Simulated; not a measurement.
This script drives the program, Python API.

Script `formation.py`:
```python
# -*- coding: utf-8 -*-
from collections import Counter
import warnings

import dft as az
import numpy as np

PHASES = {
    'CsH3O2': (
        [(4.25023165, 0.0, 0.0), (0.0, 2.21260049, 4.02356038), (0.0, -2.21260049, 4.02356038)],
        [
            ('Cs', (0.0, 0.98533106, 0.98533106)),
            ('H', (0.5, 0.55847297, 0.55847297)),
            ('H', (0.5, 0.07117693, 0.45270073)),
            ('H', (0.5, 0.45270073, 0.07117693)),
            ('O', (0.5, 0.67950864, 0.67950864)),
            ('O', (0.5, 0.33406101, 0.33406101)),
        ],
    ),
    'Cs': (
        [(-3.0335, 3.0335, 3.0335), (3.0335, -3.0335, 3.0335), (3.0335, 3.0335, -3.0335)],
        [
            ('Cs', (0.0, 0.0, 0.0)),
        ],
    ),
    'H2': (
        [(9.0, 0.0, 0.0), (0.0, 9.5, 0.0), (0.0, 0.0, 10.0)],
        [
            ('H', (0.5, 0.5, 0.4625)),
            ('H', (0.5, 0.5, 0.5375)),
        ],
    ),
    'O2': (
        [(9.0, 0.0, 0.0), (0.0, 9.5, 0.0), (0.0, 0.0, 10.0)],
        [
            ('O', (0.5, 0.5, 0.4385)),
            ('O', (0.5, 0.5, 0.5615)),
        ],
    ),
}


def build(vectors, sites):
    crystal = az.Crystal(lattice=az.Lattice.of(vectors))
    for symbol, position in sites:
        crystal = crystal.atom(symbol, position)
    return crystal

POLARISED = {'O2'}

GASES = {'H2', 'O2'}


def compute(name, crystal):
    calc = crystal.calculation()
    calc = calc.functional('lda').basis(550)
    calc = calc.kpoints(spacing=0.3)
    calc = calc.occupations('fermi_dirac', width=0.02).stress()
    if name in POLARISED:
        calc = calc.spin('collinear')
    if name in GASES:
        return calc.kpoints(1, 1, 1).relax(force_tolerance=0.03, max_steps=40).run(threads=1, pin='off')
    calc = calc.relax(force_tolerance=0.03, max_steps=40, cell=True)
    return calc.run(threads=1, pin='off')


def counts(outcome):
    return Counter(site.symbol for site in outcome.lattice.sites)

def formation_energy(outcome, mu):
    n = counts(outcome)
    return (outcome.report['energy_sigma0_ev'] - sum(k * mu[element] for element, k in n.items())) / sum(n.values())


def volume_per_atom(outcome):
    return abs(np.linalg.det(outcome.lattice.cell_ang)) / len(outcome.lattice.sites)

warnings.simplefilter('ignore', az.DeckWarning)

phases = {name: build(*cell) for name, cell in PHASES.items()}
phases['O2'] = phases['O2'].moments(O=1.0)

done = {name: compute(name, crystal) for name, crystal in phases.items()}

references = {'Cs': 'Cs', 'H': 'H2', 'O': 'O2'}
mu = {element: done[name].report['energy_sigma0_ev'] / len(done[name].lattice.sites) for element, name in references.items()}

target = done['CsH3O2']
heat = formation_energy(target, mu)
n = counts(target)
print('cell content:', dict(n), ' volume', round(volume_per_atom(target), 3), 'A^3/atom')
print('formation energy', round(heat, 4), 'eV/atom,', round(heat * sum(n.values()), 4), 'eV per cell')
print('bound against the elements' if heat < 0 else 'unbound against the elements')
```

It is started by `python formation.py`. How long does it take on 1 thread of Arm Neoverse V1 (shared host), and how much memory does it need?

It took about 78 s, with a peak of 0.83 GiB, for 4 runs of the engine.

```console
$ python formation.py
cell content: {<Element.CS: 'Cs'>: 1, <Element.H: 'H'>: 3, <Element.O: 'O'>: 2}  volume 11.33 A^3/atom
formation energy -1.5132 eV/atom, -9.079 eV per cell
bound against the elements
```

What to keep in mind:
- Other magnetic orders than the one started from may lie lower.
- For the metals among these phases the mesh is modest: differences between phases can be off by up to 40 meV an atom.
- The program warned that this SCF threshold is loose for forces or stresses.
- The cells come from databases of deposited and of computed structures, and not all need be stable phases.
- The compound is the structure given, not necessarily its lowest; energies are at zero temperature, with no correction for gases. Magnetic phases start from parallel moments and may not end in their lowest magnetic state. A semilocal functional's error on such energies is often 0.05 to 0.1 eV an atom, and 0.1 to 0.3 eV against gases such as O2 or F2.
- The script silences the warnings on its input, which a real study should read.

(A comment or docstring line of the script was reworded after the run, the code is as it ran; lines on the test bed's own set-up are left out of the output.)
